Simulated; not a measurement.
The system is TaSe2.

```
Ta Se
1.0
     3.50985    0.00000    0.00000
    -1.75492    3.03962    0.00000
     0.00000    0.00000    6.59960
Ta Se
1 2
Direct
  0.00000 0.00000 0.00000
  0.33333 0.66667 0.24661
  0.66667 0.33333 0.75339
```

The cell is a database's computed one.

Below is the output of the program for this cell. Logs are shortened: lines on timing, memory, paths and dates and some standing lists are left out, and cuts for length are marked.

```text
Warning: RAYON_NUM_THREADS=2 ignored (pool sized by the plan → 2); use --threads N
Engine: dft, x86_64-unknown-linux-gnu
Pseudopotentials: kind: paw
Pseudopotential: Ta, paw, valence charge 13, recommended cutoff 420 eV (normal), Ta.paw
Pseudopotential: Se, paw, valence charge 16, recommended cutoff 420 eV (normal), Se.paw
Functional definition: PBE
  parameter kappa = 0.804
  parameter beta = 0.06672455060314922
  exchange = pbe_x(kappa = kappa, mu = beta*pi^2/3)
  correlation = pbe_c(beta = beta)
Crystal: 3 atoms, lattice volume = 70.408 Å³
Basis set: ecut = 420 eV, 1349 PW (Γ), exchange–correlation on 48×48×90 points (8 copies of the dense FFT grid, shifted against one another)
Bands: 27, of which v1, the nominal top of the filled ones, is band 23 counted from 1 (22 counted from 0)
Symmetry: 12 space group operations
Space group: P-3m1 (ITA 164), of the structure as read, at distance tolerance 4.1e-5 Å
k-points: 43 of 324
Non-local potential: Ta, projectors of the file, l = 0: 3, l = 1: 2, l = 2: 2, l = 3: 1
Non-local potential: Se, projectors of the file, l = 0: 2, l = 1: 2, l = 2: 3, l = 3: 1
PAW form: soft (Blöchl's): semilocal exchange-correlation on the pseudo side does not see the compensation charge
PAW one-centre angular grid: Ta, 590 points (default); XC on 64 Gauss nodes
PAW one-centre angular grid: Se, 590 points (default); XC on 64 Gauss nodes
Initial density: superposition of atomic densities (neutral atoms: chi_scale 0, normalization atom), corrected by the library's trained network
Initial wavefunctions: pseudopotential atomic-orbital guess
Functional: x = pbe(κ = 0.804, μ = 0.2195149727645171), c = pbe(β = 0.06672455060314922)
SCF iter   1: F=—  HF=-20872.781438 eV  |F-HF|=—  |Δ(HF+E_count)|=         —  Δρ=2.22e-3  dr2=3.62e-3  ethr=1.77e-3  ⟨swp⟩=6.2  Hψ=4909  notcnv=0
preconditioner: auto → LDOS  [metal: Δε(μ)=0.020 eV  Ē_g=8.246 eV  σ=0.024 eV  W_gap=0.44  n_scr=22 (ndim 8)  ℏωp=18.2 eV  f_vac=0.097  D(μ)=4.24/eV (n_scr^D=36)  β→1.0]
SCF iter   2: F=—  HF=-20872.781866 eV  |F-HF|=—  |Δ(HF+E_count)|=   4.28e-4  Δρ=7.46e-4  dr2=2.30e-4  ethr=8.04e-6  ⟨swp⟩=2.0  Hψ=2593  notcnv=0  defer=18
SCF iter   3: F=—  HF=-20872.781880 eV  |F-HF|=—  |Δ(HF+E_count)|=   1.42e-5  Δρ=2.16e-4  dr2=6.81e-5  ethr=5.12e-7  ⟨swp⟩=2.0  Hψ=2113  notcnv=0  defer=18
SCF iter   4: F=—  HF=-20872.781867 eV  |F-HF|=—  |Δ(HF+E_count)|=   1.27e-5  Δρ=1.01e-4  dr2=1.50e-5  ethr=1.51e-7  ⟨swp⟩=1.2  Hψ=1150  notcnv=0  defer=18
SCF iter   5: F=—  HF=-20872.781866 eV  |F-HF|=—  |Δ(HF+E_count)|=   9.87e-7  Δρ=3.99e-5  dr2=3.07e-6  ethr=3.33e-8  ⟨swp⟩=2.3  Hψ=2084  notcnv=0  defer=18
SCF iter   6: F=—  HF=-20872.781865 eV  |F-HF|=—  |Δ(HF+E_count)|=   8.70e-7  Δρ=1.06e-5  dr2=1.90e-7  ethr=6.82e-9  ⟨swp⟩=2.0  Hψ=2057  notcnv=0  defer=18
SCF iter   7: F=-20872.781865 eV  HF=-20872.781865 eV  |F-HF|=2.16e-9  |Δ(HF+E_count)|=   1.22e-8  Δρ=2.94e-6  dr2=7.31e-9  ethr=2.22e-10  ⟨swp⟩=9.4  Hψ=7044  notcnv=0
SCF 1 converged in 7 iterations: F = -20872.781865 eV  dr2 = 7.31e-9
  greatest PAW one-centre occupation: 1.000 electrons in one spin orbital (limit 2), on the Se atom at site 2 (counted from 0), in its partial waves of l = 2
SCF converged after 7 iterations
Free energy (F): -20872.781865 eV
Harris-Foulkes:  -20872.781865 eV  (|F-HF|=2.16e-9)
Internal energy: -20872.780651 eV  (E = F + TS)
E sigma→0 (E₀):  -20872.781258 eV
Entropy (-TS):   -0.001214 eV (-0.405 meV/atom)
Fermi energy:    10.710463 eV
--- Per-component energies (eV) ---
  E_band       = -919.560810
  E_kinetic    = 602.813019
  E_local      = -5997.623187  (includes V_loc(G=0)·N_el)
  E_nonlocal   = -1177.450049
  E_hartree    = 2864.182401
  E_xc         = -427.285130
  E_vxc        = -400.933451  (∫ρ·V_xc dr)
  E_paw        = -12218.929721  (= ΣΔE_a)
  E_vpaw       = 325.269267  (= ΣTr[D̂ρ^β])
  E_aug_tail   = -0.000995  (compensation charges beyond the density's cutoff)
  E_ewald      = -4518.486989
  E_smearing   = -0.001214  (= −TS)
  E_closure    = 0.000000  (closes the sum)
  Σ components = -20872.781865   (vs F -20872.781865, Δ=0.00e0)
--- Forces (eV/Å), atoms counted from 1 ---
  atom   1  Ta     0.00000000     0.00000000     0.00000000
  atom   2  Se     0.00000000     0.00000000     0.31118892
  atom   3  Se    -0.00000000    -0.00000000    -0.31118892
  max |Σ_I F_I| component: 5.55e-17 eV/Å
--- Stress (GPa, compression-positive) ---
        0.520686      -0.000000       0.000000
       -0.000000       0.520686       0.000000
        0.000000       0.000000       2.687083
  P = ⅓ Tr σ = 1.2428 GPa (12.428 kbar)
--- Band table (eV; the first three rows and the last of 43) ---
  k-point 0: bands = ["-58.0990", "-37.0637", "-37.0637", "-37.0633", "-37.0633", "-37.0537", "-37.0537", "-37.0534", "-37.0534", "-37.0479", "-37.0475", "-24.5631", "-24.5631", "-24.5240", "-3.9360", "-2.5787", "4.3767", "7.4880", "7.4880", "9.4021", "10.5817", "10.5817", "10.6792", "10.8719", "10.8719", "14.5985", "14.5985"]
  k-point 1: bands = ["-58.0990", "-37.0637", "-37.0637", "-37.0633", "-37.0633", "-37.0537", "-37.0537", "-37.0534", "-37.0534", "-37.0478", "-37.0475", "-24.5632", "-24.5632", "-24.5240", "-3.8640", "-2.7012", "4.7302", "7.4974", "7.4974", "8.4008", "10.5355", "10.5355", "10.8671", "10.8671", "11.1896", "14.7087", "14.7087"]
  k-point 2: bands = ["-58.0990", "-37.0638", "-37.0638", "-37.0632", "-37.0632", "-37.0537", "-37.0537", "-37.0534", "-37.0534", "-37.0478", "-37.0476", "-24.5632", "-24.5632", "-24.5240", "-3.7757", "-2.8381", "5.2148", "7.5070", "7.5070", "7.5470", "10.4906", "10.4906", "10.8622", "10.8622", "11.4210", "14.8216", "14.8216"]
  k-point 42: bands = ["-58.0919", "-37.0634", "-37.0626", "-37.0626", "-37.0621", "-37.0539", "-37.0539", "-37.0535", "-37.0535", "-37.0466", "-37.0466", "-24.6838", "-24.6838", "-24.4819", "-2.1315", "-2.1315", "5.6386", "5.8191", "5.8191", "7.2516", "7.4875", "7.4875", "11.9754", "11.9785", "11.9785", "15.1764", "15.1764"]
```

Question: Write the input and the command behind it.

Answer: Single point with PBE, no spin polarisation. The files as run (others can give the same):

input.yaml
```yaml
crystal:
  lattice:
    - [3.5098476785, 0.0, 0.0]
    - [-1.7549238393, 3.039617253, 0.0]
    - [0.0, 0.0, 6.59959885]
  atoms:
    - { symbol: Ta, position: [0.0, 0.0, 0.0] }
    - { symbol: Se, position: [0.3333333333, 0.6666666667, 0.24660727] }
    - { symbol: Se, position: [0.6666666667, 0.3333333333, 0.75339273] }
hamiltonian:
  xc: pbe
  pseudopotentials: { kind: paw }
kpoints:
  mp_grid: { grid: [9, 9, 4] }
scf:
  occupations: { method: gaussian, width: 0.024 }
output:
  forces: true
  stress: true
  eigenvalues: true
  write_density: true
  write_potential: true
  elf: true
  volumetric_format: npy
```

Potentials or basis: built-in PAW.
Launch:
```bash
$ dft run input.yaml --threads 2 --pin off --max-ram 5632MiB --backend cpu --events-out ev --progress --plain --runs-dir out
```

Caveat: this functional lacks dispersion, which binds the layers, so the pressure and a relaxed spacing across them are unreliable.

Cost: a run of the PBE single point behind this (3 atoms in its input) took 4.5 s of wall time on 2 threads of Intel Xeon at 2.7 GHz, with a peak memory of 0.41 GiB. The host was shared with other jobs. The program was a development build.
